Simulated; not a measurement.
All numbers below come from an electronic-structure code, DFT PBE, scalar-relativistic, plane waves, PAW.

Cutoff 420 eV; k points 10×10×6 on the computed 4-atom cell (Γ-centred); Gaussian smearing, width 0.05 eV; no spin polarisation.

```
Mg Ge P
1.0
     3.85262    0.00000    0.00000
     0.00000    3.85262    0.00000
     0.00000    0.00000    5.90706
Mg Ge P
1 1 2
Cartesian
  0.0000 0.0000 0.0000
  1.9263 1.9263 2.9535
  0.0000 1.9263 1.5902
  1.8885 0.0224 4.3266
```

Is this geometry at equilibrium? Which atom feels the largest force?

It isn't. Atom 4 (P) feels (0.28, -0.19, 0.03) eV/Å, 0.344 eV/Å in size.

Give all forces and the stress.

```csv
atom,Fx,Fy,Fz
Mg1,-0.237,0.009,0.042
Ge2,-0.037,0.178,0.067
P3,-0.010,0.006,-0.143
P4,0.283,-0.193,0.033
```
Stress (GPa, compression positive):
```
 1.91  0.02 -0.41
 0.02  1.65 -0.39
-0.41 -0.39  2.03
```

The PBE single point behind this (4 atoms in its input) took 1.8 min on one thread (processor not recorded). The program was a development build.
